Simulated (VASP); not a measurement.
Input of a VASP 6.6.1 run:

The input POSCAR:

```
LiO
1.0
    2.6716060000      0.0000000000      0.0000000000
    0.0000000000      2.6716060000      0.0000000000
    0.0000000000      0.0000000000      2.1318820000
O Li
1 1
Direct
    0.5000000000      0.5000000000      0.5000000000
    0.0000000000      0.0000000000      0.0000000000
```

File INCAR.step1:

```
ALGO     = Fast           # electronic algorithm
EDIFF    = 1E-7           # SCF threshold, eV
ENCUT    = 520            # plane-wave cutoff, eV
GGA      = AM             # functional
ISIF     = 2              # what is computed and relaxed
ISMEAR   = -1             # smearing method
LASPH    = T              # aspherical terms in the spheres
LCHARG   = T              # write CHGCAR
LREAL    = F              # projectors in reciprocal space
LWAVE    = F              # write WAVECAR
NBANDS   = 12             # bands
NELM     = 80             # most SCF steps
PREC     = Accurate       # precision mode
SIGMA    = 0.05           # smearing width, eV
```

KPOINTS.step1

```
k-points
0
Gamma
  10 10 12
```

Contents of INCAR.step2:

```
ALGO     = Fast           # electronic algorithm
EDIFF    = 1E-7           # SCF threshold, eV
ENCUT    = 520            # plane-wave cutoff, eV
GGA      = AM             # functional
ICHARG   = 11             # starting density
ISIF     = 2              # what is computed and relaxed
ISMEAR   = 0              # smearing method
LASPH    = T              # aspherical terms in the spheres
LCHARG   = F              # write CHGCAR
LREAL    = F              # projectors in reciprocal space
LWAVE    = F              # write WAVECAR
NBANDS   = 12             # bands
NELM     = 80             # most SCF steps
PREC     = Accurate       # precision mode
SIGMA    = 0.05           # smearing width, eV
```

Contents of KPOINTS.step2:

```
path GXMGZRAZ,XR,MA
15
line-mode
reciprocal
 0.0000000000  0.0000000000  0.0000000000  G
 0.0000000000  0.5000000000  0.0000000000  X

 0.0000000000  0.5000000000  0.0000000000  X
 0.5000000000  0.5000000000  0.0000000000  M

 0.5000000000  0.5000000000  0.0000000000  M
 0.0000000000  0.0000000000  0.0000000000  G

 0.0000000000  0.0000000000  0.0000000000  G
 0.0000000000  0.0000000000  0.5000000000  Z

 0.0000000000  0.0000000000  0.5000000000  Z
 0.0000000000  0.5000000000  0.5000000000  R

 0.0000000000  0.5000000000  0.5000000000  R
 0.5000000000  0.5000000000  0.5000000000  A

 0.5000000000  0.5000000000  0.5000000000  A
 0.0000000000  0.0000000000  0.5000000000  Z

 0.0000000000  0.5000000000  0.0000000000  X
 0.0000000000  0.5000000000  0.5000000000  R

 0.5000000000  0.5000000000  0.0000000000  M
 0.5000000000  0.5000000000  0.5000000000  A
```

Potentials or basis: VASP PAW PBE potentials, release 64 (O, Li_sv).

The run is started by

```sh
$ cat potpaw_PBE.64/O/POTCAR potpaw_PBE.64/Li_sv/POTCAR > POTCAR
$ cp INCAR.step1 INCAR
$ cp KPOINTS.step1 KPOINTS
$ mpirun -np 1 vasp_std > vasp.out
$ cp INCAR.step2 INCAR
$ cp KPOINTS.step2 KPOINTS
$ mpirun -np 1 vasp_std > vasp.out
```

Problem. Predict the band gap along the path.

Solution. None (metal or under the smearing width).

Levels at the corners of the path, in eV from the Fermi level:
```tsv
point	band 1	band 2	band 3	band 4	band 5	band 6	band 7	band 8	band 9
Γ	-42.92	-18.23	-1.31	-1.31	1.82	8.55	14.59	18.80	18.80
X	-42.87	-17.70	-4.64	-0.70	2.04	9.33	14.33	15.73	24.63
X	-42.87	-17.70	-4.64	-0.70	2.04	9.33	14.33	15.73	24.63
M	-42.84	-16.88	-4.57	-4.57	2.20	11.38	14.21	14.21	24.00
M	-42.84	-16.88	-4.57	-4.57	2.20	11.38	14.21	14.21	24.00
Γ	-42.92	-18.23	-1.31	-1.31	1.82	8.55	14.59	18.80	18.80
Γ	-42.92	-18.23	-1.31	-1.31	1.82	8.55	14.59	18.80	18.80
Z	-42.69	-15.81	-5.45	0.27	0.27	8.52	16.56	18.39	18.39
Z	-42.69	-15.81	-5.45	0.27	0.27	8.52	16.56	18.39	18.39
R	-42.66	-15.09	-5.12	-2.95	0.58	12.34	12.69	15.15	18.98
R	-42.66	-15.09	-5.12	-2.95	0.58	12.34	12.69	15.15	18.98
A	-42.64	-14.53	-4.23	-1.78	-1.78	8.88	10.29	10.29	24.00
A	-42.64	-14.53	-4.23	-1.78	-1.78	8.88	10.29	10.29	24.00
Z	-42.69	-15.81	-5.45	0.27	0.27	8.52	16.56	18.39	18.39
X	-42.87	-17.70	-4.64	-0.70	2.04	9.33	14.33	15.73	24.63
R	-42.66	-15.09	-5.12	-2.95	0.58	12.34	12.69	15.15	18.98
M	-42.84	-16.88	-4.57	-4.57	2.20	11.38	14.21	14.21	24.00
A	-42.64	-14.53	-4.23	-1.78	-1.78	8.88	10.29	10.29	24.00
```

Caveat: the log is that of the step along the path at fixed density, whose energy, stress, charges and moments have no meaning; an odd number of electrons without spin polarisation forces a metal; a magnetic or distorted state may lie lower.

Time and hardware: the AM05 band structure behind this (2 atoms in its input) took 17 s of wall time on one MPI rank of Intel Xeon 6975P-C (Granite Rapids). The host was shared with other jobs, which can slow a run.
